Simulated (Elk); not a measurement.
In: interstitial charge against volume per atom

All results are calculated (Elk 11.2.3 patched). All-electron APW+lo DFT of a crystal at fixed atoms; charges and moments inside the muffin-tin spheres and between them, moments signed along the start.

Cell of the first row (space group I4/mmm, No. 139):
```
In
1.0
     -1.5930     1.5930     2.4234
      1.5930    -1.5930     2.4234
      1.5930     1.5930    -2.4234
In
1
Direct
  0.00000 0.00000 0.00000
```

Settings of every row: method all-electron APW+lo; functional PBE; relativity scalar; k mesh 12x12x12; filling fermi-dirac; smearing width 0.0544 eV; radius times cutoff 8; density cutoff 16 1/bohr; wave l max 10; potential l max 7; inner l max 3; radial mesh scale 2; empty states per atom 8; radial step 4; loop limit 120; point nuclei yes; added local orbitals none.

Atom:
```csv
element,start moment (sign of the seed field),sphere radius (Å)
In,0,1.3759
```

```csv
row,volume per atom (Å³),interstitial charge (electrons)
1,24.598,1.65603
2,25.121,1.670617
3,25.645,1.684138
4,25.906,1.690527
5,26.168,1.696675
6,26.43,1.702618
7,26.691,?
8,27.215,1.71915
9,27.738,1.729205
```

Question: what interstitial charge should row 7 give?

Worked fit of interstitial charge. Take t = volume per atom − 26, in Å³. The shown rows have t = -1.402, -0.879, -0.355, -0.094, 0.168, 0.43, 1.215, 1.738. Least squares give interstitial charge = 1.6927447 + 0.02381346 × t − 0.00165482 × t² electrons; a straight line predicts inner rows, each left out in turn, worse (root mean square 0.0013 against 8.3e-05 electrons). The rows lie off it by -0.000076, 0.000083, 0.000056, 0.000035, -0.000024, -0.000061, -0.000085, 0.000071 (root mean square 6.5e-05 electrons), a smooth pattern that one more power would take up: the form is only approximate. The withheld row has t = 0.691, so the fit gives 1.6927447 + 0.02381346 × (0.691) − 0.00165482 × (0.691)² = 1.708410 electrons.

The calculation gave 1.70833 electrons. The fit lies 0.000080 electrons (0.11 % of the column's range) above it; its largest miss of a shown row is 0.000085 electrons.

Timing: 9 timed runs behind this took 21 to 35 s of wall time each (median 22 s), on one thread of Arm Neoverse V2. Launch command: `OMP_NUM_THREADS=1 elk`. The hosts were shared, so the times are rough.
